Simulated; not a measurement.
The guess for ZrSeS was made by a generator: random cell by space group and Wyckoff sites (Amm2, No. 38). The dimensions are guesses.

```cif
data_structure
_symmetry_space_group_name_H-M 'Amm2'
_symmetry_Int_Tables_number 38
_cell_length_a 4.7137
_cell_length_b 5.8624
_cell_length_c 5.6872
_cell_angle_alpha 90.000
_cell_angle_beta 90.000
_cell_angle_gamma 90.000
_cell_volume 157.16
loop_
_atom_site_label
_atom_site_type_symbol
_atom_site_symmetry_multiplicity
_atom_site_Wyckoff_symbol
_atom_site_fract_x
_atom_site_fract_y
_atom_site_fract_z
_atom_site_occupancy
Zr1 Zr 2 a 0.00000 0.00000 0.08392 1
Se1 Se 2 a 0.00000 0.00000 0.73759 1
S1 S 2 a 0.00000 0.00000 0.49867 1
```

Theory: DFT PBE, scalar-relativistic, plane waves, PAW. Cutoff 420 eV, Gaussian smearing, Γ-centred meshes. Cell and atoms relax first on a coarse mesh and then on a finer one. In between, the cell is made exact in the group found at 0.06 Å. In metals the finer mesh still leaves noise of several meV/atom or more. The steps can't lower the symmetry of their start. No spin polarisation in the relaxation; trial moments died out in a coarse test.

A guess keeps its type if space group and coordination stay and the shape of the cell changes little (axis ratios within about 15 %, angles within 6°); the volume may change.

**Question.** Will the relaxed cell still be of the starting type?

**Answer.** It doesn't keep its type. The symmetry goes from Amm2 (No. 38) to P-6m2 (No. 187). The volume per atom shrinks by 9.3 %, from 26.2 to 23.8 Å³. The shortest distance goes from 1.36 Å (Se–S) to 2.74 Å (Se–S, Zr–S and Zr–Se). Counting neighbours within 15 % of an atom's shortest distance, the start has S 1, Se 1, Zr 1 and the end S 6, Se 6, Zr 6. In detail, at the end Zr is surrounded by 3 S at 2.74 Å and 3 Se at 2.74 Å; Se is surrounded by 3 S at 2.74 Å and 3 Zr at 2.74 Å; S has 3 Zr at 2.74 Å and 3 Se at 2.74 Å.

```
CELL_PARAMETERS angstrom
4.75390 0.00000 0.00000
-2.37695 4.11700 0.00000
0.00000 0.00000 3.64279
ATOMIC_POSITIONS crystal
Zr 0.00000 0.00000 0.00000
Se 0.66667 0.33333 0.00000
S 0.33333 0.66667 0.00000
```

The last run used a 12×12×14 mesh (in the run's order of axes) for its 3-atom cell and Gaussian smearing of 0.10 eV. A structure relaxed within its symmetry needn't be a true minimum. Another cell of ZrSeS relaxed alike, in P3m1 (a Materials Project cell), lies 1.07 eV/atom lower, so this cell isn't the stable form at this level.

Wall-clock times with 3 atoms in the input, where recorded: PBE single point (2 runs), 4 to 18 s each; PBE cell relaxation (4 runs), 29 s to 4.2 min each. They ran on one thread of Intel Xeon Platinum 8259CL (Skylake/Cascade Lake). Launch command: `dft run input.yaml --threads 1 --pin off --max-ram 2560MiB --backend cpu --events-out ev --progress --plain --runs-dir out`. Each time covers all that its run computed. The hosts were shared, and the program was a development build.
